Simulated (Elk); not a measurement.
# Ce: the cost of one run

Method: DFT, at the levels named in each step, in Elk 11.2.3 with local patches.

1 further run of the same task is left out (set aside as unsound or not needed).

**1. Starting point**

Symmetry: Fm-3m, No. 225, cubic system. The conventional cell has a = 5.161 Å, b = 5.161 Å, c = 5.161 Å, α = 90.00°, β = 90.00°, γ = 90.00°. Ce (site symmetry m-3m) has 12 Ce at 3.65 Å as nearest neighbours.

Coordinates:

```xyz
1
Lattice="0.0000 2.5806 2.5806 2.5806 0.0000 2.5806 2.5806 2.5806 0.0000" Properties=species:S:1:pos:R:3 pbc="T T T"
Ce    0.0000    0.0000    0.0000
```

Elk's input and logs are in atomic units (hartree, bohr).

**2. No U, Elk**

The input, elk.in:

```
tasks
  0

xctype
  3

rgkmax
  7.5

gmaxvr
  14.0

lmaxapw
  9

lmaxo
  7

lmaxi
  2

nrmtscf
  1.5

nempty
  14

epspot
  1e-06

epsengy
  1e-05

maxscl
  160

lradstp
  4

swidth
  0.0036749

reducebf
  0.5

spinpol
  .true.

sppath
  './'

avec
  0.00000000000 4.87662723721 4.87662723721
  4.87662723721 0.00000000000 4.87662723721
  4.87662723721 4.87662723721 0.00000000000

atoms
  1
  'Ce.in'
  1
  0.000000000000 0.000000000000 0.000000000000   0.00000 0.00000 -0.50000

ngridk
  10 10 10
```

Elk's species files are used as shipped, but for the radius rmt:

```
Ce.in: 0.262613E-06    2.8000    71.8581    700    : rminsp, rmt, rmaxsp, nrmt
```

Run with:

```sh
$ OMP_NUM_THREADS=1 elk
```

**Question.** How long does this run take on 1 thread of Arm Neoverse V1, shared host, and how much memory does it need?

About 91 s, with a peak of 0.07 GiB.
